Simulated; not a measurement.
Density of states of a Si13Ge2 cell (a crystal with Si atoms taken out, relaxed), per eV and atom, broadened by Gaussian smearing of width 0.1 eV and averaged over bins of 0.2 eV, from 8 eV under the Fermi level at most up to where the solved bands end.

Method: DFT PBE, scalar-relativistic, plane waves, PAW.

Cutoff 420 eV; k points 4×4×4 on the computed 15-atom cell (Γ-centred); Gaussian smearing, width 0.02 eV; no spin polarisation.

```yaml
crystal:
  lattice:
    - [-5.51517, 5.51512, 0.04128]
    - [0.00090, 5.47442, -5.47282]
    - [-5.47442, -0.00089, -5.47281]
  atoms:
    - { symbol: Si, position: [0.61274, 0.61473, 0.15611] }
    - { symbol: Si, position: [0.15999, 0.10730, 0.62106] }
    - { symbol: Si, position: [0.97771, 0.45490, 0.10972] }
    - { symbol: Si, position: [0.52898, 0.98699, 0.49566] }
    - { symbol: Si, position: [0.97997, 0.45460, 0.45435] }
    - { symbol: Si, position: [0.52870, 0.98700, 0.98699] }
    - { symbol: Si, position: [0.52892, 0.49573, 0.98688] }
    - { symbol: Si, position: [0.97781, 0.10992, 0.45480] }
    - { symbol: Si, position: [0.61582, 0.61428, 0.61418] }
    - { symbol: Si, position: [0.15942, 0.10853, 0.10845] }
    - { symbol: Si, position: [0.61290, 0.15608, 0.61470] }
    - { symbol: Si, position: [0.15992, 0.62125, 0.10693] }
    - { symbol: Si, position: [0.62821, 0.12331, 0.12323] }
    - { symbol: Ge, position: [0.00456, 0.99780, 0.99762] }
    - { symbol: Ge, position: [0.39533, 0.53537, 0.53545] }
```

| E − E_F (eV) | total | Si 3p | Si 3s | Ge 4p | Ge 4s |
| --- | --- | --- | --- | --- | --- |
| -7.95 | 0.342 | 0.137 | 0.160 | 0.006 | 0.037 |
| -7.75 | 0.161 | 0.066 | 0.080 | 0.002 | 0.012 |
| -7.55 | 0.081 | 0.031 | 0.046 | 0.002 | 0.001 |
| -7.35 | 0.158 | 0.066 | 0.072 | 0.010 | 0.008 |
| -7.15 | 0.321 | 0.140 | 0.137 | 0.018 | 0.024 |
| -6.95 | 0.517 | 0.228 | 0.225 | 0.026 | 0.034 |
| -6.75 | 0.320 | 0.148 | 0.119 | 0.014 | 0.037 |
| -6.55 | 0.321 | 0.154 | 0.110 | 0.011 | 0.043 |
| -6.35 | 0.242 | 0.115 | 0.096 | 0.010 | 0.019 |
| -6.15 | 0.235 | 0.113 | 0.092 | 0.012 | 0.016 |
| -5.95 | 0.243 | 0.123 | 0.086 | 0.014 | 0.017 |
| -5.75 | 0.326 | 0.173 | 0.112 | 0.025 | 0.012 |
| -5.55 | 0.165 | 0.085 | 0.060 | 0.011 | 0.008 |
| -5.35 | 0.388 | 0.187 | 0.158 | 0.032 | 0.007 |
| -5.15 | 0.293 | 0.147 | 0.115 | 0.023 | 0.005 |
| -4.95 | 0.133 | 0.074 | 0.045 | 0.009 | 0.004 |
| -4.75 | 0.155 | 0.090 | 0.049 | 0.010 | 0.003 |
| -4.55 | 0.219 | 0.152 | 0.043 | 0.017 | 0.005 |
| -4.35 | 0.309 | 0.227 | 0.044 | 0.030 | 0.005 |
| -4.15 | 0.469 | 0.364 | 0.053 | 0.041 | 0.005 |
| -3.95 | 0.494 | 0.400 | 0.044 | 0.040 | 0.005 |
| -3.75 | 0.580 | 0.441 | 0.071 | 0.052 | 0.010 |
| -3.55 | 0.299 | 0.239 | 0.024 | 0.031 | 0.003 |
| -3.35 | 0.433 | 0.353 | 0.033 | 0.039 | 0.004 |
| -3.15 | 0.636 | 0.520 | 0.034 | 0.071 | 0.005 |
| -2.95 | 0.720 | 0.590 | 0.038 | 0.073 | 0.011 |
| -2.75 | 0.560 | 0.454 | 0.027 | 0.068 | 0.005 |
| -2.55 | 0.595 | 0.490 | 0.024 | 0.069 | 0.006 |
| -2.35 | 0.607 | 0.489 | 0.026 | 0.079 | 0.006 |
| -2.15 | 0.864 | 0.667 | 0.055 | 0.117 | 0.015 |
| -1.95 | 0.681 | 0.524 | 0.041 | 0.092 | 0.014 |
| -1.75 | 0.656 | 0.525 | 0.034 | 0.080 | 0.007 |
| -1.55 | 0.477 | 0.375 | 0.021 | 0.070 | 0.005 |
| -1.35 | 0.378 | 0.298 | 0.011 | 0.060 | 0.002 |
| -1.15 | 0.291 | 0.244 | 0.007 | 0.032 | 0.002 |
| -0.95 | 0.493 | 0.393 | 0.013 | 0.072 | 0.006 |
| -0.75 | 0.506 | 0.352 | 0.021 | 0.104 | 0.018 |
| -0.55 | 0.370 | 0.216 | 0.022 | 0.103 | 0.020 |
| -0.35 | 0.099 | 0.053 | 0.007 | 0.030 | 0.006 |
| -0.15 | 0.001 | 0.000 | 0.000 | 0.000 | 0.000 |
| 0.05 | 0.000 | 0.000 | 0.000 | 0.000 | 0.000 |
| 0.25 | 0.001 | 0.001 | 0.000 | 0.000 | 0.000 |
| 0.45 | 0.017 | 0.009 | 0.003 | 0.001 | 0.002 |
| 0.65 | 0.110 | 0.055 | 0.028 | 0.007 | 0.008 |
| 0.85 | 0.192 | 0.096 | 0.048 | 0.014 | 0.010 |

The columns after the total are the largest Löwdin projections on the valence shells of the potentials, so they needn't add up, and the weight of a shell that a potential lacks goes to other orbitals. The cell has a gap on the mesh of 0.84 eV.

Cost: 2 runs of about 5.2 core-minutes in all (earlier runs that led there not counted), on Arm Neoverse V2 (shared hosts).